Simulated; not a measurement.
## Te2Mo: the effect of target pressure

Te2Mo:

```
Te Mo
1.0
     3.51820    0.00000    0.00000
    -1.75910    3.04685    0.00000
     0.00000    0.00000   13.97360
Te Mo
4 2
Direct
  0.66667 0.33333 0.37900
  0.33333 0.66667 0.87900
  0.66667 0.33333 0.12100
  0.33333 0.66667 0.62100
  0.66667 0.33333 0.75000
  0.33333 0.66667 0.25000
```

Alike in all runs:

```yaml
Program: an electronic-structure code
Task: relaxation of cell and atoms
Functional: r2SCAN
Potentials_or_basis: built-in PAW
Cutoff: "500 eV (not typed: the program's choice for these potentials)"
k_mesh: 9 × 9 × 2
Occupations: fermi-dirac, width 0.05 eV
Spin: no spin polarisation
```

Each run relaxes the cell or the atoms first.

One run gave: relaxed volume 23.84 Å³/atom; gap on the mesh 0.74 eV. Which target pressure did it use?
A. 0 GPa
B. 2 GPa
C. 20 GPa
D. 30 GPa
E. 5 GPa

E.

```csv
target pressure,relaxed volume (Å³/atom),gap on the mesh (eV)
0 GPa,26.99,1.06
2 GPa,25.22,0.90
5 GPa,23.84,0.74
10 GPa,22.37,0.55
20 GPa,20.48,none
30 GPa,19.19,none
```

Caveats: the plane-wave basis is chosen anew once the cell has moved, so the energies of steps on either side of that aren't comparable; the PAW data sets come from PBE, with cores solved anew for the run's functional, which leaves a small shift of forces and pressure; odd divisions of the mesh miss points on the zone boundary, where band edges often lie, so the gap on the mesh can be too wide (some runs); spin-orbit coupling is left out, which moves the levels of the heavy elements (some runs); the volume moved by over 15 % (some runs).

A k mesh can miss the band edges.

A gap of «none» marks a metal or a gap under the smearing width.

Runs at the PBE level aren't shown here.

Run times: 6 timed runs behind this (r2SCAN cell relaxation; inputs of 6 atoms) needed 54 s to 1.7 min of wall time each (median 88 s), on 2 threads of Arm Neoverse V1. Launch command: `dft run input.yaml --threads 2 --pin off --max-ram 5632MiB --backend cpu --events-out ev --progress --plain --runs-dir out`. The hosts were shared, and the program was a development build.
